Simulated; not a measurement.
CrB2 (P6/mmm): electronic heat capacity from the density of states

These are results of an electronic-structure code, DFT PBE, scalar-relativistic, plane waves, PAW, not measurements.

Plane waves to 420 eV, a k mesh through Γ of 18×18×14 on the computed 3-atom cell and Gaussian smearing (0.10 eV); collinear spin from starting moments 1.1 0 0 μB.

Relaxed cell: P6/mmm, a = 2.959 Å, b = 2.959 Å, c = 3.030 Å, α = 90.00°, β = 90.00°, γ = 120.00°, 3 atoms in the primitive cell. Whether it is the stable form of this composition wasn't checked.

The density of states at the Fermi level is 2.191 states/eV in the cell of 3 atoms (1 formula unit; both spins, tetrahedra on a 27×27×21 mesh). The run ends with a moment of 1.07 μB a cell (largest on a site 1.00 μB), and the figure is for this state; a paramagnetic sample can have a quite different one. Another magnetic order, if the compound takes it, can change N(E_F) and the shape of the cell a good deal.

Q: What Sommerfeld coefficient does this give?

A: Per formula unit N(E_F) = 2.191 states/eV. γ = (π²/3) k_B² N(E_F) N_A = 2.357 mJ/(mol K²) per state/eV, so γ = 5.2 mJ/(mol K²), a mole of formula units. This is the bare band result: a measured γ of the same phase and magnetic order is as a rule larger by a factor 1 + λ from phonons and spin fluctuations. N(E_F) at one energy is sensitive to the mesh where the density of states has sharp peaks.

Only parallel moments were tried here.

Only this magnetic start was tried.

Cost: 1 run of about 0.45 core-minutes, on Intel Xeon 6975P-C (Granite Rapids) (shared hosts).